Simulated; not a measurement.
The cell is FeAs2 (Pnnm) from a database structure; cell and atoms were relaxed with r2SCAN. The symmetry is Pnnm (No. 58, orthorhombic); a = 5.250 Å, b = 5.967 Å, c = 2.872 Å in the conventional setting, 15.00 Å³ an atom. Fe is surrounded by 6 As at 2.36 Å; As is surrounded by 3 Fe at 2.36 Å and 1 As at 2.49 Å.

4 runs of a PAW code on this cell differ in the functional (and in the settings that go with it). Levels are in eV from each run's valence top; v1 is the last filled band, c1 the first empty one.

Run A, mean stress -3.0 GPa (compression positive):
```
point     v4     v3     v2     v1    c1    c2
    Γ  -1.10  -1.07  -0.87  -0.53  3.49  4.13
    X  -1.28  -1.28  -0.69  -0.69  4.95  4.95
    S  -1.09  -1.09  -0.87  -0.87  3.21  3.21
    Y  -1.09  -1.09  -0.67  -0.67  4.32  4.32
    Z  -1.59  -1.59  -0.93  -0.93  2.53  2.53
    U  -1.67  -1.67  -0.91  -0.91  2.95  2.95
```

Run B, mean stress -6.8 GPa (compression positive):
```
point     v4     v3     v2     v1    c1    c2
    Γ  -0.58  -0.23  -0.20  -0.11  1.62  2.44
    X  -0.63  -0.63  -0.20  -0.20  3.22  3.22
    S  -0.99  -0.99  -0.16  -0.16  1.36  1.36
    Y  -0.24  -0.24  -0.24  -0.24  2.41  2.41
    Z  -0.99  -0.99  -0.37  -0.37  0.51  0.51
    U  -0.95  -0.95  -0.49  -0.49  0.77  0.77
```

Run C, mean stress 0.0 GPa (compression positive):
```
point     v4     v3     v2     v1    c1    c2
    Γ  -0.56  -0.30  -0.21  -0.08  2.01  2.73
    X  -0.63  -0.63  -0.31  -0.31  3.64  3.64
    S  -0.99  -0.99  -0.25  -0.25  1.80  1.80
    Y  -0.35  -0.35  -0.21  -0.21  2.87  2.87
    Z  -1.05  -1.05  -0.36  -0.36  0.87  0.87
    U  -0.91  -0.91  -0.44  -0.44  1.16  1.16
```

Run D, mean stress -2.9 GPa (compression positive):
```
point     v4     v3     v2     v1    c1    c2
    Γ  -1.03  -1.01  -0.82  -0.48  2.79  3.44
    X  -1.20  -1.20  -0.68  -0.68  4.26  4.26
    S  -1.02  -1.02  -0.86  -0.86  2.53  2.53
    Y  -1.05  -1.05  -0.63  -0.63  3.63  3.63
    Z  -1.56  -1.56  -0.89  -0.89  1.82  1.82
    U  -1.59  -1.59  -0.86  -0.86  2.23  2.23
```

Question: Match the runs to LDA, r2SCAN, HSE06, PBE0.

Answer: A is PBE0, B is LDA, C is r2SCAN, D is HSE06. In order of the gap: LDA 0.22, r2SCAN 0.51, HSE06 1.33, PBE0 2.02 eV. The stress vanishes for r2SCAN, which relaxed the cell.

Spin-unpolarised throughout; all numbers are computed.

The runs are scalar-relativistic, without spin-orbit coupling.

The stress of a hybrid is loosely converged in these runs.

The meshes of the hybrids are coarse, so their gaps aren't converged to the digits shown.

Wall-clock times with 6 atoms in the input: LDA single point, 6.3 s; PBE band structure, 8 s; r2SCAN single point, 15 s; PBE relaxation, 18 s; r2SCAN relaxation, 54 s; PBE0 single point, 3.6 min; HSE06 single point, 3.7 min. They ran on 4 threads of Arm Neoverse V1. Launch command: `dft run input.yaml --threads 4 --pin off --max-ram 5529MiB --backend cpu --events-out ev --progress --plain --runs-dir out`. This isn't a like-for-like benchmark. The hosts were shared with other jobs. The program was a development build.
